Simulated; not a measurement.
# TiSi: the effect of functional

Crystal: TiSi.

```xyz
2
Lattice="1.8040 -2.1034 0.0000 1.8040 2.1034 0.0000 0.0000 0.0000 3.7784" Properties=species:S:1:pos:R:3 pbc="T T T"
Ti    1.8040    0.0000    0.0000
Si    0.0000    0.0000    1.8892
```

The cell comes from a database or a generator and needn't be the stable form of this composition.

The cell isn't the ideal one: volume scaled by 0.98.

Alike in all runs:

| Item | Value |
| --- | --- |
| Program | unnamed code |
| Task | single point |
| Potentials or basis | all-electron LAPW, scalar-relativistic |
| Basis error allowed | 0.001 eV/atom |
| k mesh | 10 × 10 × 7 |
| Occupations | fermi-dirac, width 0.05 eV |
| Spin | no spin polarisation |

| functional | cutoff | pressure (GPa) |
| --- | --- | --- |
| LDA | 242 eV (chosen from the basis error) | ? |
| PBEsol | 243 eV (chosen from the basis error) | -1.6 |
| r2SCAN | 243 eV (chosen from the basis error) | 1.0 |

**Question.** What does the run with functional LDA give?

**Answer.** Pressure -5.3 GPa.

Wall time of the runs with 2 atoms in the input: PBEsol single point, 11 s; LDA single point, 11 s; r2SCAN single point, 14 s. They ran on one thread of Intel Xeon Platinum 8488C (Sapphire Rapids). The times give a sense of scale, and aren't a controlled comparison. The hosts were shared with other jobs. The program was a development build.
